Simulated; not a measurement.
**WO2, one structure, two calculations**

Cell: a measured structure from the Crystallography Open Database (COD), atoms as given.

Space group P2_1/c (No. 14); a = 5.5635, b = 4.8986, c = 5.6644 Å, β = 120.44°.

| site | Wyckoff | site symmetry | x | y | z |
| --- | --- | --- | --- | --- | --- |
| W | 4e | 1 | 0.7691 | 0.0088 | 0.7838 |
| O5 | 4e | 1 | 0.8862 | 0.7788 | 0.1207 |
| O9 | 4e | 1 | 0.6099 | 0.3019 | 0.9084 |

One atom of each set is listed.

First run. All values are calculated (DFT, PBE, plane waves and PAW, scalar-relativistic, collinear spin, 420 eV cutoff, Γ-centred 6×6×6 k-points, Fermi–Dirac smearing 0.02 eV), not measured. Start moments as typed (μB): 2 on each W, none on the rest.

```json
{"site": "W", "V_zz (10²¹ V/m²)": "-7.93", "η": "0.65"}
{"site": "O5", "V_zz (10²¹ V/m²)": "3.38", "η": "0.60"}
{"site": "O9", "V_zz (10²¹ V/m²)": "-2.78", "η": "0.71"}
```

Second run. The same atoms and settings, except that the mesh is 8×8×8 and the Fermi–Dirac smearing is 0.05 eV.

Question: What does the second run give?

Answer: 

```csv
site,V_zz,η,change of V_zz
W,-7.88,0.65,+0.05
O5,3.37,0.61,-0.01
O9,-2.78,0.71,0.00
```

The largest change of V_zz is on W, from -7.93 to -7.88. In per cent, |V_zz| changes by -1 on W, 0 on O (all sites that start above 2).

At this cell the PBE pressure is 6 GPa, so with PBE the cell would grow if it were relaxed. The largest force is 0.3 eV/Å, so the atoms aren't at the calculated equilibrium and relaxing them would move these values. Without spin–orbit coupling the gradients at and beside W can be off by some per cent, at some sites by more. The start moments die out, and the run ends without spin.

Time and hardware: of two timed runs behind this (inputs of 12 atoms), the shorter took 42 s of wall time and the longer 99 s, on 4 threads of Intel Xeon Platinum 8259CL (Skylake/Cascade Lake). Launch command: `dft run input.yaml --threads 4 --pin off --max-ram 8192MiB --backend cpu --events-out ev --progress --plain --runs-dir out`. The hosts were shared, so the times are rough. The program was a development build.
